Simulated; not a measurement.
Write the native input for the program that does the following.

* Task: single point
* Functional: PBEsol
* Potentials or basis: all-electron LAPW, scalar-relativistic
* Cutoff: 282 eV (chosen from the basis error)
* Basis error allowed: 0.001 eV/atom
* k mesh: 8 × 8 × 5
* Occupations: fermi-dirac, width 0.05 eV
* Spin: no spin polarisation

TiAs:

```xyz
4
Lattice="3.6802 0.0000 0.0000 -1.8401 3.1871 0.0000 0.0000 0.0000 6.0237" Properties=species:S:1:pos:R:3 pbc="T T T"
As    0.0400    2.1339    1.4846
As    1.8641    1.1089    4.5370
Ti   -0.0194   -0.0221   -0.0149
Ti    0.0015    0.0215    2.9072
```

The cell is a database's computed one.

The cell isn't the ideal one: atoms moved at random, drawn with an rms of 0.05 Å.

These files were run (other wordings do the same):

input.yaml

```yaml
crystal:
  lattice:
    - [3.6801875022, 0.0, 0.0]
    - [-1.8400937511, 3.1871358676, 0.0]
    - [0.0, 0.0, 6.02366704]
  atoms:
    - { symbol: As, position: [0.345654, 0.669543, 0.24646] }
    - { symbol: As, position: [0.680481, 0.347918, 0.753199] }
    - { symbol: Ti, position: [-0.00874, -0.00692, -0.002476] }
    - { symbol: Ti, position: [0.003778, 0.006743, 0.482635] }
kpoints:
  mp_grid: { grid: [8, 8, 5] }
scf:
  occupations: { method: fermi_dirac, width: 0.05 }
hamiltonian:
  xc: pbesol
  pseudopotentials: { kind: all_electron, lapw: { basis_error: 0.001 } }
output:
  forces: true
  stress: true
  eigenvalues: true
  populations: true
```

Potentials or basis: all-electron LAPW, scalar-relativistic.

Launch:

```sh
$ dft run input.yaml --threads 2 --pin off --max-ram 8192MiB --backend cpu --events-out ev --progress --plain --runs-dir out
```

Results of the run:

```
Pressure               : -2.9 GPa
Largest force          : 0.951 eV/Å
Band gap on the k mesh : none (metal or under the smearing width)
Loewdin charges        : As -0.47, -0.50; Ti +0.58, +0.59 e
```

Wall time 2.3 min on 2 threads of Arm Neoverse V2 (shared host), peak memory 1 GiB.
